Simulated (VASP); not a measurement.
**Input and output of a VASP PBE single-point calculation on P₂Ru (strained database structure)**

INCAR

```
LASPH = .TRUE.
GGA = PE
ENCUT = 520
LWAVE = .FALSE.
PREC = Accurate
NELM = 120
EDIFF = 1E-7
LCHARG = .FALSE.
NSW = 0
ISMEAR = -1
IBRION = -1
ISIF = 2
LREAL = .FALSE.
SIGMA = 0.02
NBANDS = 33
```

KPOINTS

```
KPOINTS created by Atomic Simulation Environment
0
Gamma
6 4 8
0 0 0
```

KPOINTS_OPT

```
special points
11
Reciprocal
0.0000000000 0.0000000000 0.0000000000 1
0.5000000000 0.0000000000 0.0000000000 1
0.5000000000 0.5000000000 0.0000000000 1
0.0000000000 0.5000000000 0.0000000000 1
0.0000000000 0.0000000000 0.5000000000 1
0.5000000000 0.0000000000 0.5000000000 1
0.5000000000 0.5000000000 0.5000000000 1
0.0000000000 0.5000000000 0.5000000000 1
0.0000000000 0.2500000000 0.2500000000 1
-0.5000000000 -0.5000000000 0.1432290000 1
0.0000000000 0.0000000000 0.2239580000 1
```

POSCAR

```
P  Ru
 1.0000000000000000
     5.2308503323000002    0.0000000000000000    0.0000000000000000
     0.0000000000000000    6.0339634552000003    0.0000000000000000
     0.0000000000000000    0.0000000000000000    2.9606633308000001
 P   Ru
   4   2
Cartesian
  1.7543805613330634  5.2751330126463269  1.4803316654000001
  3.4764697709669363  0.7588304425536728  1.4803316654000001
  0.8610446048169362  2.2581512850463272 -0.0000000000000000
  4.3698057274830644  3.7758121701536731  0.0000000000000000
  2.6154251661499996  3.0169817276000002  1.4803316654000001
  0.0000000000000000  0.0000000000000000 -0.0000000000000000
```

VASP ran with the recommended PBE PAW datasets (48 valence electrons in the cell).

Command

```
mpirun -np 1 vasp_std
```

OSZICAR

```
N       E                     dE             d eps       ncg     rms          rms(c)
DAV:   1     0.371601866700E+03    0.37160E+03   -0.25383E+04  4312   0.139E+03
DAV:   2    -0.267698664532E+02   -0.39837E+03   -0.37941E+03  4432   0.361E+02
DAV:   3    -0.447299786712E+02   -0.17960E+02   -0.17370E+02  5014   0.708E+01
DAV:   4    -0.451008063613E+02   -0.37083E+00   -0.36994E+00  4526   0.101E+01
DAV:   5    -0.451098425588E+02   -0.90362E-02   -0.90336E-02  5225   0.155E+00    0.212E+01
DAV:   6    -0.443746930345E+02    0.73515E+00   -0.87624E+00  4500   0.239E+01    0.718E+00
DAV:   7    -0.436953459826E+02    0.67935E+00   -0.29961E+00  4474   0.153E+01    0.660E+00
DAV:   8    -0.435681382554E+02    0.12721E+00   -0.41472E-01  4247   0.467E+00    0.948E-01
DAV:   9    -0.435655144766E+02    0.26238E-02   -0.28400E-02  4824   0.106E+00    0.354E-01
DAV:  10    -0.435654517330E+02    0.62744E-04   -0.34577E-03  4525   0.377E-01    0.134E-01
DAV:  11    -0.435654875113E+02   -0.35778E-04   -0.33738E-04  4662   0.124E-01    0.471E-02
DAV:  12    -0.435654929132E+02   -0.54019E-05   -0.42940E-05  4571   0.444E-02    0.213E-02
DAV:  13    -0.435654896602E+02    0.32530E-05   -0.15416E-05  4598   0.269E-02    0.598E-03
DAV:  14    -0.435654892820E+02    0.37817E-06   -0.15512E-06  4925   0.603E-03    0.338E-03
DAV:  15    -0.435654891923E+02    0.89686E-07   -0.10305E-07  2367   0.227E-03
   1 F= -.43565489E+02 E0= -.43565489E+02  d E =-.332569E-07
       N       E                     dE             ncg
DAV:   1     0.629521863344E+04   -0.11035E+05      798
DAV:   2     0.197103277067E+04   -0.43242E+04      815
DAV:   3     0.179250635812E+04   -0.17853E+03      903
DAV:   4     0.178892973300E+04   -0.35766E+01      858
DAV:   5     0.178880922730E+04   -0.12051E+00     1050
DAV:   6     0.178880447128E+04   -0.47560E-02      955
DAV:   7     0.178880442956E+04   -0.41723E-04     1063
DAV:   8     0.178880442897E+04   -0.58782E-06      771
DAV:   9     0.178880442896E+04   -0.10221E-07      625
```

From OUTCAR

```
k-points           NKPTS =     60   k-points in BZ     NKDIM =     60   number of bands    NBANDS=     33

   NELECT =      48.0000    total number of electrons

   dimension x,y,z NGX =    40 NGY =   48 NGZ =   24
   dimension x,y,z NGXF=    80 NGYF=   96 NGZF=   48

  energy-cutoff  :      520.00
  volume of cell :       93.45
      direct lattice vectors                 reciprocal lattice vectors
     5.230850332  0.000000000  0.000000000     0.191173506  0.000000000  0.000000000
     0.000000000  6.033963455  0.000000000     0.000000000  0.165728548  0.000000000
     0.000000000  0.000000000  2.960663331     0.000000000  0.000000000  0.337762146

 k-points in reciprocal lattice and weights: KPOINTS created by Atomic Simulation Env
   0.00000000  0.00000000  0.00000000       0.005
   0.16666667  0.00000000  0.00000000       0.010
   0.33333333  0.00000000  0.00000000       0.010
   0.50000000  0.00000000  0.00000000       0.005
   0.00000000  0.25000000  0.00000000       0.010
   0.16666667  0.25000000  0.00000000       0.021
   0.33333333  0.25000000  0.00000000       0.021
   0.50000000  0.25000000  0.00000000       0.010
   ...

 E-fermi :   8.7427

 k-point     1 :       0.0000    0.0000    0.0000
  band No.  band energies     occupation
      1     -33.8809      2.00000
      2     -33.8781      2.00000
      3     -33.8194      2.00000
      4     -33.8186      2.00000
      5     -33.5479      2.00000
      6     -33.5431      2.00000
      7      -4.9064      2.00000
      8      -3.1532      2.00000
      9      -0.9202      2.00000
     10      -0.4488      2.00000
     11       2.4131      2.00000
     12       3.4505      2.00000
     13       3.9228      2.00000
     14       4.8106      2.00000
     15       5.0149      2.00000
     16       5.9167      2.00000
     17       5.9793      2.00000
     18       6.4718      2.00000
     19       6.5111      2.00000
     20       6.5761      2.00000
     21       7.5147      2.00000
     22       7.8412      2.00000
     23       8.0366      2.00000
     24       8.2712      2.00000
     25       9.8713      0.00000
     26      11.2753      0.00000
     27      11.6338      0.00000
     28      12.3036      0.00000
     29      12.9557      0.00000
     30      14.3908      0.00000
     31      14.6633      0.00000
     32      14.6974      0.00000
     33      14.9064      0.00000

 k-point     2 :       0.1667    0.0000    0.0000
  band No.  band energies     occupation
      1     -33.8807      2.00000
      2     -33.8783      2.00000
      3     -33.8193      2.00000
      4     -33.8186      2.00000
      5     -33.5476      2.00000
      6     -33.5434      2.00000
      7      -4.7719      2.00000
      8      -3.1598      2.00000
      9      -0.9709      2.00000
     10      -0.8556      2.00000
     11       2.7819      2.00000
     12       3.4358      2.00000
     13       3.4976      2.00000
     14       4.7045      2.00000
     15       5.5345      2.00000
     16       5.8305      2.00000
     17       6.2325      2.00000
     18       6.4747      2.00000
     19       6.5320      2.00000
     20       6.6324      2.00000
     21       7.5982      2.00000
     22       7.8111      2.00000
     23       8.0007      2.00000
     24       8.2355      2.00000
     25      10.1937      0.00000
     26      11.4930      0.00000
     27      11.5143      0.00000
     28      12.5063      0.00000
     29      12.7115      0.00000
     30      14.3868      0.00000
     31      14.3951      0.00000
     32      14.4803      0.00000
     33      14.8327      0.00000

 k-point     3 :       0.3333    0.0000    0.0000
  band No.  band energies     occupation
      1     -33.8803      2.00000
      2     -33.8789      2.00000
      3     -33.8192      2.00000
      4     -33.8188      2.00000
      5     -33.5467      2.00000
      6     -33.5443      2.00000
      7      -4.3877      2.00000
      8      -3.3348      2.00000
      9      -1.3423      2.00000
     10      -1.1326      2.00000
     11       2.7036      2.00000
     12       2.8241      2.00000
     13       4.3570      2.00000
     14       4.8838      2.00000
     15       5.6822      2.00000
     16       5.7098      2.00000
     17       6.4088      2.00000
     18       6.4422      2.00000
     19       6.6147      2.00000
     20       7.0811      2.00000
     21       7.6015      2.00000
     22       7.7601      2.00000
     23       7.9866      2.00000
     24       8.1473      2.00000
     25      10.9990      0.00000
     26      11.5664      0.00000
     27      12.1418      0.00000
     28      12.4899      0.00000
     29      12.8684      0.00000
     30      13.3101      0.00000
     31      13.6027      0.00000
     32      13.8748      0.00000
     33      15.5393      0.00000

 k-point     4 :       0.5000    0.0000    0.0000
  band No.  band energies     occupation
      1     -33.8797      2.00000
      2     -33.8797      2.00000
      3     -33.8190      2.00000
      4     -33.8190      2.00000
      5     -33.5455      2.00000
      6     -33.5455      2.00000
      7      -3.8337      2.00000
      8      -3.8337      2.00000
      9      -1.3479      2.00000
     10      -1.3479      2.00000
     11       2.5892      2.00000
     12       2.5892      2.00000
     13       5.0213      2.00000
     14       5.0213      2.00000
     15       5.5617      2.00000
     16       5.5617      2.00000
     17       6.3880      2.00000
     18       6.3880      2.00000
     19       7.1152      2.00000
     20       7.1152      2.00000
     21       7.5430      2.00000
     22       7.5430      2.00000
     23       8.0479      2.00000
     24       8.0479      2.00000
     25      12.0621      0.00000
     26      12.0621      0.00000
     27      12.2538      0.00000
     28      12.2538      0.00000
     29      12.9722      0.00000
     30      12.9722      0.00000
     31      13.0469      0.00000
     32      13.0469      0.00000
     33      15.5784      0.00000

 k-point     5 :       0.0000    0.2500    0.0000
  band No.  band energies     occupation
      1     -33.8805      2.00000
      2     -33.8785      2.00000
      3     -33.8193      2.00000
      4     -33.8187      2.00000
      5     -33.5472      2.00000
      6     -33.5438      2.00000
      7      -4.6952      2.00000
      8      -3.4604      2.00000
      9      -0.8936      2.00000
     10      -0.5120      2.00000
     11       2.4543      2.00000
     12       3.5844      2.00000
     13       3.9905      2.00000
     14       4.1480      2.00000
     15       4.8790      2.00000
     16       6.3107      2.00000
     17       6.4368      2.00000
     18       6.5347      2.00000
     19       6.5789      2.00000
     20       6.9908      2.00000
     21       7.5862      2.00000
     22       7.8661      2.00000
     23       7.9811      2.00000
     24       8.1036      2.00000
     25      10.2746      0.00000
     26      11.2860      0.00000
     27      11.4749      0.00000
     28      11.9583      0.00000
     29      12.4339      0.00000
     30      12.7833      0.00000
     31      14.4535      0.00000
     32      14.7049      0.00000
     33      16.3351      0.00000

 k-point     6 :       0.1667    0.2500    0.0000
  band No.  band energies     occupation
      1     -33.8804      2.00000
      2     -33.8787      2.00000
      3     -33.8192      2.00000
      4     -33.8187      2.00000
      5     -33.5470      2.00000
      6     -33.5441      2.00000
      7      -4.5650      2.00000
      8      -3.4058      2.00000
      9      -1.1527      2.00000
     10      -0.8042      2.00000
     11       2.7935      2.00000
     12       3.3542      2.00000
     13       3.7086      2.00000
     14       4.6454      2.00000
     15       5.1763      2.00000
     16       6.2948      2.00000
     17       6.4367      2.00000
     18       6.4759      2.00000
     19       6.5306      2.00000
     20       6.9488      2.00000
     21       7.5513      2.00000
     22       7.9167      2.00000
     23       7.9646      2.00000
     24       8.1580      2.00000
     25      10.5109      0.00000
     26      11.4020      0.00000
     27      11.5094      0.00000
     28      11.9777      0.00000
     29      12.5089      0.00000
     30      13.1681      0.00000
     31      14.1086      0.00000
     32      14.3994      0.00000
     33      15.9243      0.00000

 ...

  Total       -5.8008210     -6.1911870     -4.7745911      0.0000000      0.0000000      0.0000000
  in kB      -99.4571590   -106.1501244    -81.8620790      0.0000000      0.0000000      0.0000000
  external PRESSURE =     -95.8231208 kB  Pullay stress =       0.0000000 kB

 POSITION                                       TOTAL-FORCE (eV/Angst)
 -----------------------------------------------------------------------------------
      1.75438      5.27513      1.48033         0.067124     -0.109442      0.000000
      3.47647      0.75883      1.48033        -0.067124      0.109442     -0.000000
      0.86104      2.25815      0.00000        -0.067124     -0.109442      0.000000
      4.36981      3.77581      0.00000         0.067124      0.109442      0.000000
      2.61543      3.01698      1.48033         0.000000      0.000000      0.000000
      0.00000      0.00000      0.00000         0.000000      0.000000      0.000000
 -----------------------------------------------------------------------------------
    total drift:                               -0.000000      0.000000     -0.000000

  FREE ENERGIE OF THE ION-ELECTRON SYSTEM (eV)
  ---------------------------------------------------
  free  energy   TOTEN  =       -43.5654891923 eV

  energy  without entropy=      -43.5654891590  energy(sigma->0) =      -43.56548918
```

* gap between bands v and c: 0.50 eV
* least direct gap: 0.86 eV
* pressure: -9.6 GPa
* largest force: 0.13 eV/Å

Band v is the last that the valence electrons fill when counted band by band, and c is the next.

The run took about 2.8 min on one core of a shared host (Intel Xeon Platinum 8488C) and held 0.36 GiB at most.
